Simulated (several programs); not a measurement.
Sr2ZrO4 (I4/mmm) from semi-empirical methods to plane-wave DFT

Sr2ZrO4 (I4/mmm) from a database of computed structures, relaxed with r2SCAN in the unnamed code, was computed with several methods. It is tetragonal, I4/mmm (No. 139); conventional cell a = 4.121 Å, c = 12.752 Å, 15.47 Å³ an atom. Sr has 9 O at 2.39–2.92 Å; Zr has 6 O at 2.06–2.11 Å; O has 1 Zr at 2.11 Å and 5 Sr at 2.39–2.92 Å; O has 2 Zr at 2.06 Å and 4 Sr at 2.79 Å. Spin-unpolarised throughout; all numbers are computed.

```
Sr Zr O
1.0
    -2.06027    2.06027    6.37599
     2.06027   -2.06027    6.37599
     2.06027    2.06027   -6.37599
Sr Zr O
2 1 4
Direct
  0.35284 0.35284 0.00000
  0.64716 0.64716 0.00000
  0.00000 0.00000 0.00000
  0.16527 0.16527 0.00000
  0.83473 0.83473 0.00000
  0.50000 0.00000 0.50000
  0.00000 0.50000 0.50000
```

Gaps and times are for a single point on this cell; volume and bulk modulus come from each method's own relaxation or energy curve at fixed shape, which is too stiff where a cell has free coordinates or axes. Times are rough, from shared hosts (Arm Neoverse V2), and each method has its own mesh and cell size. A dagger marks a closed or tiny gap in a crystal that DFT finds insulating: a failure of the method or a wrong SCF state. A double dagger marks a value from a curve with shape and coordinates held. A star marks a curve whose lowest point is an end point. PM6 (MOPAC), PM7 (MOPAC), GFN1-xTB (tblite), GFN2-xTB (tblite) treat a cluster of cells at its zone centre, which samples few k points: where these miss a band edge, the gap comes out too large for that reason alone. Gaps from k meshes are read at a limited set of points (mesh, symmetry points, PBE's band edges), so each method's own least gap may be somewhat smaller. xTB and the PM methods were fitted mostly to molecules, and can miss a solid's gap by electronvolts. Minimal bases can be far off for gaps. Times of the plane-wave rungs are withheld (a dash), since they come from other jobs, hosts and meshes; the meshes of hybrids and Hartree-Fock don't converge their gaps to the digits shown. d marks a direct gap, i an indirect one (no mark: not told apart), a dash a value that wasn't computed or didn't pass its checks.

```tsv
method	kind	gap (eV)	own volume (Å³/atom)	bulk modulus (GPa)	atoms computed	processor time
PBEsol	semilocal	–	15.22	–	7	–
light PBE (260 eV, its own mesh)	light plane-wave	3.21 i	–	–	7	2 s
PM7 (MOPAC)	semi-empirical	9.01	–	–	cluster	–
GFN1-xTB (tblite)	tight binding	1.89	–	–	cluster	–
PM6 (MOPAC)	semi-empirical	6.54	–	–	cluster	–
GFN2-xTB (tblite)	tight binding	0.00†	–	–	cluster	–
PBE	semilocal	3.25 i	15.75	126‡	7	–
r2SCAN	semilocal	3.77 i	15.47	137‡	7	–
PBE/SZV (CP2K)	small basis	1.33 d	17.03*‡	–	7	–
PBE/DZVP (CP2K)	small basis	3.17 i	15.79‡	128‡	7	–
PBE+SOC	semilocal	3.25 i	–	–	7	–
HSE06	hybrid	4.73 i	–	–	7	–
PBE0	hybrid	5.49 i	–	–	7	–
```

Against HSE06 (4.73 eV) and with closed or daggered gaps left aside, the nearest gap at the points sampled is that of PBE0 (+0.76 eV) and the farthest that of PM7 (MOPAC) (+4.28 eV). HSE06 is only a yardstick of convenience: for gaps this wide it usually falls short of measured ones, so a larger value can be the better one.

Volumes against r2SCAN's: PBEsol -1.6 %, PBE +1.9 %.

Runs without a result: GLLB-SC (GPAW) (single point, out of time).

Only the rows marked +SOC include spin-orbit coupling.
